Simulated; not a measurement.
Task: a phonon calculation by linear response of CsCdF₃, space group Pm-3m, with the Python package of the program (0.2.0). Give the script and its output. Use: LDA, PAW, cutoff 450 eV, 4×4×4 k-points, fixed occupations.

```xyz
5
Lattice="4.4868 0.0000 0.0000 0.0000 4.4868 0.0000 0.0000 0.0000 4.4868" Properties=species:S:1:pos:R:3 pbc="T T T"
Cs    0.0000    0.0000    0.0000
Cd    2.2434    2.2434    2.2434
F     0.0000    2.2434    2.2434
F     2.2434    0.0000    2.2434
F     2.2434    2.2434    0.0000
```

The script, `dfpt.py`:
```python
from dataclasses import dataclass
from pathlib import Path
import warnings

import dft as az
import numpy as np


@dataclass
class Settings:
    functional: str = "LDA"
    cutoff: int = 450
    filling: str = "Fixed"
    kgrid: tuple[int, ...] = (4, 4, 4)


opts = Settings()

warnings.simplefilter("ignore", az.DeckWarning)

lattice = az.Lattice.of(
    (4.48681068, 0.0, 0.0),
    (0.0, 4.48681068, 0.0),
    (0.0, 0.0, 4.48681068),
)
sites = [
    ("Cs", (0.0, 0.0, 0.0)),
    ("Cd", (0.5, 0.5, 0.5)),
    ("F", (0.0, 0.5, 0.5)),
    ("F", (0.5, 0.0, 0.5)),
    ("F", (0.5, 0.5, 0.0)),
]
structure = az.Crystal(lattice=lattice)
for symbol, position in sites:
    structure = structure.atom(symbol, position)

setup = structure.calculation()
setup = setup.functional(opts.functional).pseudopotentials("paw")
setup = setup.basis(opts.cutoff)
setup = setup.occupations(opts.filling)
setup = setup.kpoints(*opts.kgrid)
setup = setup.phonons("dfpt", points=[(0, 0, 0), (0.5, 0, 0.5)])
result = setup.run(threads=1, pin="off", runs_dir="runs")
ph = result.phonons

for q in ph.qpoints:
    print("q =", np.round(q.q_frac, 3), "1/cm:", " ".join(f"{w:.1f}" for w in q.omega_inv_cm))
```

```console
$ python dfpt.py
q = [0. 0. 0.] 1/cm: -0.0 0.0 0.0 68.8 68.8 68.8 116.4 116.4 116.4 139.6 139.6 139.6 333.5 333.5 333.5
q = [0.5 0.  0.5] 1/cm: 49.0 57.4 57.4 82.7 84.6 123.6 123.6 134.6 134.6 174.2 174.2 201.1 221.4 330.8 408.8
```

Caveats:
- The cell isn't relaxed first, so the values belong to this volume.
- No non-analytic term is added, so at the zone centre the longitudinal optical modes of a polar crystal aren't split off.
- The structure comes from a database of computed cells and needn't be a stable or known phase.
- The structure is taken as given; imaginary modes can come from an unrelaxed or unstable start.
- Run time: 99 s on 1 thread of Arm Neoverse V1, on a shared host, peak memory 0.63 GiB.
